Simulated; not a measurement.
**YNi2B2C**

Computed with an electronic-structure code (plane waves, PAW, 420 eV cutoff): PBE, scalar-relativistic, collinear spin, 12×12×12 k-mesh, Gaussian smearing of 0.05 eV; PAW files: the program's generated set soft_2.

```xyz
6
Lattice="-1.7710 1.7710 5.2083 1.7710 -1.7710 5.2083 1.7710 1.7710 -5.2083" Properties=species:S:1:pos:R:3 pbc="T T T"
B     0.0000    0.0000    1.4959
B     0.0000    0.0000    8.9207
C     0.0000    0.0000    0.0000
Ni    0.0000    1.7710    2.6041
Ni    1.7710    0.0000    2.6041
Y     0.0000    0.0000    5.2083
```

The chain of runs began from a structure of the Materials Project database, expanded in volume; all values here are this work's own. Such entries can be computed or ordered models and not known phases.

Magnetic state: non-magnetic, site spin moments none.

The cell is relaxed to zero pressure at this level.

The cell has space group I4/mmm (read at 0.01 Å). In it the stress is 0.01, 0.01, -0.02, 0.00, 0.00, 0.00 GPa and the largest force component 0.007 eV/Å. Each change below starts from this cell, without further relaxation. Stress is in GPa, positive in compression, in the order xx, yy, zz, yz, xz, xy; energies are counted from the cell above and are free energies with the smearing's entropy, which match forces and stress in a metal.

One atom was moved along a Cartesian axis, and these forces appeared. Which atom, and about how far?
```
atom  Fx (eV/Å)     Fy      Fz
  B1      0.000  0.000   0.300
  B2      0.000  0.000   0.519
  C3      0.000  0.000   0.712
 Ni4      0.000  0.000  -0.177
 Ni5      0.000  0.000  -1.831
  Y6      0.000  0.000   0.478
```

Atom 5 (Ni) is moved by 0.20 Å along z; the energy changes by 185.2 meV per cell.

One atom was moved along a Cartesian axis, and these forces appeared. Which atom, and about how far?
```
atom  Fx (eV/Å)      Fy      Fz
  B1      0.000  -0.148  -0.013
  B2      0.000   0.013   0.007
  C3      0.000   0.013   0.004
 Ni4      0.000   0.084   0.003
 Ni5      0.000   0.022   0.000
  Y6      0.000   0.015  -0.001
```

Atom 1 (B) is moved by 0.02 Å along y; the energy changes by 1.5 meV per cell.

What stress follows from an engineering strain of 3 % in xx, atoms carried along?

-8.23, -3.51, -2.90, 0.00, 0.00, 0.00 GPa; the energy changes by 51.7 meV per cell.
| atom | Fx (eV/Å) | Fy | Fz |
| --- | --- | --- | --- |
| B1 | 0.000 | 0.000 | 0.120 |
| B2 | 0.000 | 0.000 | -0.120 |
| C3 | 0.000 | 0.000 | 0.000 |
| Ni4 | 0.000 | 0.000 | 0.079 |
| Ni5 | 0.000 | 0.000 | -0.079 |
| Y6 | 0.000 | 0.000 | 0.000 |
The change of the stress over the strain gives a clamped-atom stiffness of about 275 GPa for this component, a secant value that lies under the elastic constant in tension and over it in compression, by several per cent for each per cent of strain.
In a harmonic crystal the energy would rise by V(½Cε² − σ₀ε), with σ₀ the stress of the unstrained cell, = 50.2 meV, which matches.

What stress follows from an engineering strain of 1 % in xx, atoms carried along?

-2.88, -1.28, -1.02, 0.00, 0.00, 0.00 GPa; the energy changes by 5.9 meV per cell.
```
atom  Fx (eV/Å)     Fy      Fz
  B1      0.000  0.000   0.043
  B2      0.000  0.000  -0.043
  C3      0.000  0.000   0.000
 Ni4      0.000  0.000   0.033
 Ni5      0.000  0.000  -0.033
  Y6      0.000  0.000   0.000
```
The change of the stress over the strain gives a clamped-atom stiffness of about 290 GPa for this component, a secant value that lies under the elastic constant in tension and over it in compression, by several per cent for each per cent of strain.
In a harmonic crystal the energy would rise by V(½Cε² − σ₀ε), with σ₀ the stress of the unstrained cell, = 5.9 meV, which matches.

All atoms and the cell are disturbed at random:
```
CELL_PARAMETERS angstrom
-1.76752 1.83140 5.31810
1.80533 -1.67862 5.27900
1.77941 1.69052 -5.26615
ATOMIC_POSITIONS crystal
B 0.13761 0.15137 0.00352
B 0.85172 0.86481 0.00659
C 0.02784 0.01722 0.02847
Ni 0.72856 0.22598 0.45676
Ni 0.23822 0.73835 0.47603
Y 0.51605 0.50227 0.02863
```
Give the energy change, the stress and the forces.

363.0 meV per cell; stress -3.34, -0.94, -3.48, -2.96, -1.19, -0.93 GPa.
```tsv
atom	Fx (eV/Å)	Fy	Fz
B1	-0.330	-0.112	1.834
B2	-0.551	-0.074	1.838
C3	-0.099	-0.240	-4.164
Ni4	0.897	0.443	0.185
Ni5	0.132	0.255	0.087
Y6	-0.049	-0.272	0.220
```

All atoms and the cell are disturbed at random:
```
CELL_PARAMETERS angstrom
-1.78793 1.71565 5.08653
1.78678 -1.85263 5.13272
1.77919 1.84388 -5.13311
ATOMIC_POSITIONS crystal
B 0.14921 0.15204 0.02214
B 0.84868 0.84629 0.97828
C 0.99756 0.99676 0.00041
Ni 0.76117 0.26669 0.51771
Ni 0.26693 0.74266 0.50869
Y 0.47645 0.49556 0.97277
```
Give the energy change, the stress and the forces.

275.3 meV per cell; stress 0.43, 0.13, 14.08, 3.44, 2.26, 0.40 GPa.
```
atom  Fx (eV/Å)      Fy      Fz
  B1     -0.374  -0.237   1.252
  B2      0.460   0.596  -2.047
  C3     -0.024  -0.416   1.656
 Ni4     -0.866   0.213  -0.712
 Ni5      0.657  -0.900  -0.340
  Y6      0.147   0.745   0.190
```

Timing: 7 timed runs behind this (inputs of 6 atoms) took 22 s to 2 min of wall time each (median 42 s), on 4 threads of Intel Xeon Platinum 8488C (Sapphire Rapids). Launch command: `dft run input.yaml --threads 4 --pin off --max-ram 7168MiB --backend cpu --events-out ev --progress --plain --runs-dir out`. The hosts were shared, and the program was a development build.
